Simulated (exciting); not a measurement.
# MgTl (Pm-3m) in exciting: a series of runs, part 2 of 2

exciting sodium.

## Step 3: Optical spectrum, WC (volume scaled by 1.25)

Input file input.xml:

```xml
<input>
  <title>MgTl</title>
  <structure speciespath="./" tshift="false">
    <crystal scale="1.88972612463">
      <basevect>3.908144527700 0.000000000000 0.000000000000</basevect>
      <basevect>0.000000000000 3.908144527700 0.000000000000</basevect>
      <basevect>0.000000000000 0.000000000000 3.908144527700</basevect>
    </crystal>
    <species speciesfile="Tl.xml" rmt="2.3">
      <atom coord="0.500000000000 0.500000000000 0.500000000000"/>
    </species>
    <species speciesfile="Mg.xml" rmt="2">
      <atom coord="0.000000000000 0.000000000000 0.000000000000"/>
    </species>
  </structure>
  <groundstate do="fromscratch" ngridk="7 7 7" rgkmax="6.8" gmaxvr="14" lmaxapw="10" lmaxmat="10" lmaxvr="8" stype="Methfessel-Paxton 1" swidth="0.00183747" nempty="28" ValenceRelativity="iora*" epsengy="1e-05" epspot="1e-05" maxscl="60" outputlevel="high" vkloff="0.5 0.5 0.5" lradstep="4">
    <libxc exchange="XC_GGA_X_WC" correlation="XC_GGA_C_PBE"/>
  </groundstate>
  <properties>
    <momentummatrix/>
    <dielmat intraband="false" wmax="0.5" wgrid="200" swidth="0.007" tevout="true">
      <epscomp>1 1</epscomp>
      <epscomp>2 2</epscomp>
      <epscomp>3 3</epscomp>
    </dielmat>
  </properties>
</input>
```

Potentials or basis: all-electron LAPW+lo, shipped species files, valence relativity iora*.

Started as:

```console
$ OMP_NUM_THREADS=1 exciting_smp
```

INFO.OUT:

```text
================================================================================
EXCITING SODIUM started
[... 10 lines left out ...]

 Lattice vectors (cartesian) :
      7.3853228128      0.0000000000      0.0000000000
      0.0000000000      7.3853228128      0.0000000000
      0.0000000000      0.0000000000      7.3853228128

 Reciprocal lattice vectors (cartesian) :
      0.8507665090      0.0000000000      0.0000000000
      0.0000000000      0.8507665090      0.0000000000
      0.0000000000      0.0000000000      0.8507665090

 Unit cell volume                           :     402.8176108491
 Brillouin zone volume                      :       0.6157879069

 Species :    1 (Tl)
     parameters loaded from                 :    Tl.xml
     name                                   :    thallium
     nuclear charge                         :     -81.00000000
     electronic charge                      :      81.00000000
[... 458 lines left out ...]
 Correlation energy                         :        -5.42342001
 Sum of eigenvalues                         :    -12636.87591914
 Effective potential energy                 :    -36349.30649090
 Coulomb potential energy                   :    -35828.63942727
 xc potential energy                        :      -520.66706363
 Hartree energy                             :      6711.05137176
 Electron-nuclear energy                    :    -49250.74217079
 Nuclear-nuclear energy                     :     -1263.28263555
 Madelung energy                            :    -25888.65372095
[... 348 lines left out ...]
 RMS change in effective potential (target) :  0.839982E-09  ( 0.100000E-04)
 Absolute change in total energy   (target) :  0.125685E-05  ( 0.100000E-04)
 Charge distance                   (target) :  0.323574E-09  ( 0.100000E-04)

++++++++++++++++++++++++++++++++++++++++++++++++++++++++++++++++++++++++++++++++
| Convergency criteria checked for the last 2 iterations                       +
| Convergence targets achieved. Performing final SCF iteration                 +
++++++++++++++++++++++++++++++++++++++++++++++++++++++++++++++++++++++++++++++++
 Total energy                               :    -20487.40741070
 _______________________________________________________________
 Fermi energy                               :         0.15356479
 Kinetic energy                             :     23712.43132926
 Coulomb energy                             :    -43802.97478573
 Exchange energy                            :      -391.44053456
 Correlation energy                         :        -5.42341967
 Sum of eigenvalues                         :    -12636.87648589
 Effective potential energy                 :    -36349.30781515
 Coulomb potential energy                   :    -35828.64070758
 xc potential energy                        :      -520.66710757
 Hartree energy                             :      6711.05144260
 Electron-nuclear energy                    :    -49250.74359279
 Nuclear-nuclear energy                     :     -1263.28263555
 Madelung energy                            :    -25888.65443194
 Core-electron kinetic energy               :         0.00000000

 DOS at Fermi energy (states/Ha/cell)       :         5.61142843

 Electron charges :
     core                                   :        64.00000000
     core leakage                           :         0.00071330
     valence                                :        29.00000000
     interstitial                           :         4.41676659
     charge in muffin-tin spheres :
                  atom     1    Tl          :        78.35149161
                  atom     2    Mg          :        10.23174180
     total charge in muffin-tins            :        88.58323341
     total charge                           :        93.00000000

++++++++++++++++++++++++++++++++++++++++++++++++++++++++++++++++++++++++++++++++
[... 9 lines left out ...]
| EXCITING SODIUM stopped                                                      =
================================================================================
```

stdout:

```text
Info(writepmat):
  Momentum matrix elements written to file PMAT.OUT

Info(dielmat):
  Optical conductivity tensor written to SIGMA_11.OUT
  Dielectric tensor written to EPSILON_11.OUT
  Electron energy loss spectrum written to LOSS_11.OUT
  Output energy is in eV

  Optical conductivity tensor written to SIGMA_22.OUT
  Dielectric tensor written to EPSILON_22.OUT
  Electron energy loss spectrum written to LOSS_22.OUT
  Output energy is in eV

  Optical conductivity tensor written to SIGMA_33.OUT
  Dielectric tensor written to EPSILON_33.OUT
  Electron energy loss spectrum written to LOSS_33.OUT
  Output energy is in eV
```

EPSILON_11.OUT:

```text
# energy (eV) Re{eps}, Im{eps}
   0.000000000       49.56736910       0.000000000
  0.6802845965E-01   49.84224436       2.404358696
  0.1360569193       50.66693981       5.081631378
  0.2040853790       52.02659541       8.372092403
  0.2721138386       53.82810435       12.76860423
  0.3401422983       55.71533572       19.01965785
[... 192 lines left out ...]
   13.46963501      0.8635159799      0.5865110217
   13.53766347      0.8144357458      0.5878357097
```

Run time: 93 s. Hardware: 1 thread of Intel Xeon Platinum 8375C at 2.90GHz (Ice Lake), shared host; peak memory 0.44 GiB.

Results:

```yaml
All_electrons_inside_the_program's_atomic_spheres: Tl 78.35; Mg 10.23 (radii Tl 2.3, Mg 2.0 bohr)
```

Dielectric function (mean over the directions given):
| energy (eV) | real part | imaginary part |
| --- | --- | --- |
| 0.27 | 53.83 | 12.77 |
| 0.68 | 7.26 | 49.53 |
| 1.16 | 15.70 | 25.20 |
| 1.63 | -6.97 | 31.72 |
| 2.04 | -12.80 | 8.42 |
| 2.52 | -4.34 | 5.42 |
| 2.99 | -3.56 | 4.93 |
| 3.47 | -3.92 | 4.18 |
| 3.88 | -3.83 | 2.32 |
| 4.35 | -2.25 | 0.97 |
| 4.83 | -1.16 | 0.51 |
| 5.24 | -0.28 | 0.72 |
| 5.71 | -0.32 | 0.77 |
| 6.19 | 0.02 | 0.89 |
| 6.67 | 0.13 | 0.70 |
| 7.08 | 0.12 | 0.90 |
| 7.55 | 0.10 | 0.75 |
| 8.03 | 0.05 | 0.45 |
| 8.50 | 0.43 | 0.35 |
| 8.91 | 0.48 | 0.34 |
| 9.39 | 0.62 | 0.37 |
| 9.86 | 0.78 | 0.42 |
| 10.27 | 0.60 | 0.48 |
| 10.75 | 0.69 | 0.22 |
| 11.22 | 0.97 | 0.25 |
| 11.70 | 0.84 | 0.50 |
| 12.11 | 0.88 | 0.43 |
| 12.59 | 0.93 | 0.39 |
| 13.06 | 0.88 | 0.47 |
| 13.54 | 0.81 | 0.59 |

Caveat: the intraband (Drude) term of the metal is left out; spectra need much finer meshes, so this one isn't converged; independent-particle spectra lack excitons.
